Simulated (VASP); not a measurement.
**AgI: relaxation of cell and atoms with PBEsol+D3(BJ)**

The system is AgI.

```
I Ag
1.0
     0.00000    3.23650    3.23650
     3.23650    0.00000    3.23650
     3.23650    3.23650    0.00000
I Ag
1 1
Direct
  0.75000 0.75000 0.75000
  0.00000 0.00000 0.00000
```

Measurements of this composition are mostly on another form, of space group No. 229.

```yaml
Program: VASP 6.6.1
Task: relaxation of cell and atoms
Functional: PBEsol
Dispersion: D3(BJ)
Potentials_or_basis: VASP PAW PBE potentials, release 64 (I, Ag)
Cutoff: 600 eV
k_mesh: 7 × 7 × 7
Occupations: fermi-dirac, width 0.05 eV
Spin: no spin polarisation
Further_INCAR_settings: ALGO = Normal; EDIFF = 1e-06; IBRION = 2; EDIFFG = -0.02; NSW = 60; ISIF = 3
```

* Relaxed volume: 32.09 Å³/atom
* Relaxed cell: a = 4.494 Å, b = 4.494 Å, c = 4.494 Å, α = 60.00°, β = 60.00°, γ = 60.00°
* Space group after relaxing (to 0.05 Å): F-43m (No. 216)
* Energy gained by relaxing: 11.6 meV/atom
* Ionic steps: 3
* Pressure after relaxing: 0.1 GPa
* Band gap on the k mesh: 1.20 eV, direct
* Dispersion energy per atom: -0.335 eV

Step by step:
| step | energy change (eV) | largest force (eV/Å) | pressure (GPa) | volume (Å³) |
| --- | --- | --- | --- | --- |
| 1 | 0.0000 | 0.0000 | -1.92 | 67.80 |
| 2 | -0.0231 | 0.0000 | 0.18 | 63.90 |
| 3 | -0.0232 | 0.0000 | 0.06 | 64.17 |

Final structure:
```
CELL_PARAMETERS angstrom
0.00000 3.17762 3.17762
3.17762 0.00000 3.17762
3.17762 3.17762 0.00000
ATOMIC_POSITIONS crystal
I 0.75000 0.75000 0.75000
Ag 0.00000 0.00000 0.00000
```

Levels at points of the mesh, in eV from the valence-band top:
```tsv
k point	band 7	band 8	band 9	band 10	band 11	band 12
(0.00, 0.00, 0.00)	0.00	0.00	0.00	1.20	5.55	5.55
```

It took 26 s on 1 thread of Intel(R) Xeon(R) 6975P-C (Granite Rapids), on a shared host, peak memory 0.25 GiB.

Caveat: the PAW data sets were made with another functional, which shifts forces and pressure a little; spin-orbit coupling is left out, which moves the levels of the heavy elements. Expect the measured gap to be larger: semilocal functionals such as PBEsol lack the derivative discontinuity.
